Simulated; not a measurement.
The system is SnSeS.

```
Sn Se S
1.0
     3.76020    0.00000    0.00000
    -1.88010    3.25643    0.00000
     0.00000    0.00000    6.36403
Sn Se S
1 1 1
Direct
  0.33333 0.66667 0.00765
  0.00000 0.00000 0.75771
  0.66667 0.33333 0.23464
```

The cell comes from a database or a generator and needn't be the stable form of this composition.

Base run:

- Program: an electronic-structure code
- Functional: LDA
- Potentials or basis: all-electron LAPW, scalar-relativistic
- Cutoff: 237 eV (chosen from the basis error)
- Basis error allowed: 0.002 eV/atom
- k mesh: 8 × 8 × 4
- Occupations: fermi-dirac, width 0.05 eV
- Spin: no spin polarisation

Its results: band gap on the k mesh 0.85 eV, indirect (least direct gap 1.18 eV); pressure -2.3 GPa; largest force 0.083 eV/Å.

Q: After a change of settings the same cell gave: band gap on the k mesh 1.29 eV, indirect (least direct gap 1.75 eV); pressure -0.1 GPa; largest force 0.017 eV/Å. Which change was it?
A. functional from LDA to PBEsol
B. functional from LDA to PBEsol; basis error allowed from 0.002 eV/atom to 0.001 eV/atom
C. functional from LDA to r2SCAN

A: C.

r2SCAN gives the wider gap, since meta-GGAs in the generalised Kohn-Sham scheme recover part of the derivative discontinuity.

Caveats: spin-orbit coupling is left out, which moves the levels of the heavy elements.

Wall-clock times with 3 atoms in the input: PBEsol single point, 22 s; LDA band structure, 25 s; PBEsol band structure, 25 s; r2SCAN band structure, 30 s. They ran on 2 threads of Arm Neoverse V1. The times give a sense of scale, and aren't a controlled comparison. The hosts were shared, and the program was a development build.
